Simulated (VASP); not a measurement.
The system is Ti2Pd.

```
Ti Pd
1.0
    -1.54500    1.54500    5.02700
     1.54500   -1.54500    5.02700
     1.54500    1.54500   -5.02700
Ti Pd
2 1
Cartesian
  0.0000 0.0000 3.4184
  0.0000 0.0000 6.6356
  0.0000 0.0000 0.0000
```

```yaml
Program: VASP 6.6.1
Task: relaxation of cell and atoms
Functional: PBE
Potentials_or_basis: VASP PAW PBE potentials, release 64 (Ti_sv, Pd)
Cutoff: 520 eV
k_mesh: 16 × 16 × 16
Occupations: gaussian, width 0.1 eV
Spin: no spin polarisation
```

At the start: pressure 2.4 GPa; volume 16.00 Å³/atom.

Task: Where does the relaxation end?

Result: Over 7 steps the energy falls by 13.0 meV/atom and the volume is 16.18 Å³/atom (+1.2 %); space group I4/mmm (No. 139, to 0.05 Å).

Step by step:
| step | energy change (eV) | largest force (eV/Å) | pressure (GPa) | volume (Å³) |
| --- | --- | --- | --- | --- |
| 1 | 0.0000 | 0.7379 | 2.40 | 48.00 |
| 2 | -0.0263 | 0.1056 | -2.98 | 49.68 |
| 3 | -0.0292 | 0.2517 | -1.80 | 49.26 |
| 4 | -0.0382 | 0.0477 | 0.24 | 48.46 |
| 5 | -0.0383 | 0.0116 | 0.02 | 48.55 |
| 6 | -0.0386 | 0.0112 | 0.00 | 48.55 |
| 7 | -0.0389 | 0.0062 | -0.06 | 48.55 |

Final structure:
```xyz
3
Lattice="-1.5611 1.5611 4.9806 1.5611 -1.5611 4.9806 1.5611 1.5611 -4.9806" Properties=species:S:1:pos:R:3 pbc="T T T"
Ti    0.0000    0.0000    3.3426
Ti    0.0000    0.0000    6.6185
Pd    0.0000    0.0000    0.0000
```

Timing: the PBE cell relaxation behind this (3 atoms in its input) took 73 min (wall time) on one MPI rank of Intel Xeon Platinum 8175M (Skylake/Cascade Lake). Launch command: `mpirun -np 1 vasp_std > vasp.out`. The host was shared with other jobs.
